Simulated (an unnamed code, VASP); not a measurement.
## Two plane-wave programs on YN

The input INCAR:

```
SYSTEM = YN
ALGO = Normal
EDIFF = 1E-7
ENCUT = 520
GGA = CA
ISIF = 2
ISMEAR = 0
LASPH = .True.
LCHARG = .False.
LREAL = .False.
LWAVE = .False.
NBANDS = 15
NELM = 100
PREC = Accurate
SIGMA = 0.03
```

The input KPOINTS:

```
k-points
0
Gamma
  14 14 14
  0 0 0
```

POSCAR

```
YN
1.0
    0.0000000000      2.6490565276      2.0662640915
    2.6490565276      0.0000000000      2.0662640915
    2.6490565276      2.6490565276      0.0000000000
Y N
1 1
Direct
    0.0000000000      0.0000000000      0.0000000000
    0.5000000000      0.5000000000      0.5000000000
```

Input for the unnamed code:

```yaml
crystal:
  lattice:
    - [0.0, 2.6490565276, 2.0662640915]
    - [2.6490565276, 0.0, 2.0662640915]
    - [2.6490565276, 2.6490565276, 0.0]
  atoms:
    - { symbol: "Y", position: [0.0, 0.0, 0.0] }
    - { symbol: "N", position: [0.5, 0.5, 0.5] }
basis:
  ecutwfc: 420
kpoints:
  mp_grid: { grid: [14, 14, 14] }
hamiltonian:
  xc: lda
scf:
  occupations: { method: gaussian, width: 0.03 }
output:
  forces: true
  stress: true
  eigenvalues: true
```

Alike in both runs: task single point; functional LDA; k mesh 14 × 14 × 14; occupations gaussian, width 0.03 eV; no spin polarisation.

|  | VASP | unnamed code |
| --- | --- | --- |
| version | VASP 6.6.1 | unnamed code |
| potentials or method | VASP PAW LDA potentials, release 64 (Y_sv, N) | scalar-relativistic, plane waves, PAW |
| plane-wave cutoff (eV) | 520 | 420 |
| valence electrons in the cell | 16 | 16 |

|  | VASP | unnamed code | unnamed code less VASP |
| --- | --- | --- | --- |
| gap on the k mesh at the Fermi level (eV) | none | none | - |
| pressure (GPa) | 18.1 | 17.9 | -0.16 |
| largest component of the traceless stress (GPa) | 67.45 | 67.08 | -0.378 |

A gap of «none» marks a metal or a gap that the smearing closes.

Caveats: so large a pressure means that the cell lies far from this level's equilibrium, or that cutoff or potentials fall short (VASP).

Run times:

|  | unnamed code | VASP |
| --- | --- | --- |
| wall time | 7.5 s | not given |
| run on | 1 thread | 1 core |
| processor | Arm Neoverse N1 | Intel Xeon 6975P-C (Granite Rapids) |
| launch command | `dft run input.yaml --threads 1 --pin off --max-ram 1228MiB --backend cpu --events-out ev --progress --plain --runs-dir out` | `mpirun -np 1 vasp_std > vasp.out` |

Each run was timed once on a shared host, so it is rough. A run may also have computed things that aren't shown. The unnamed code was a development build. These times show the scale of the cost.
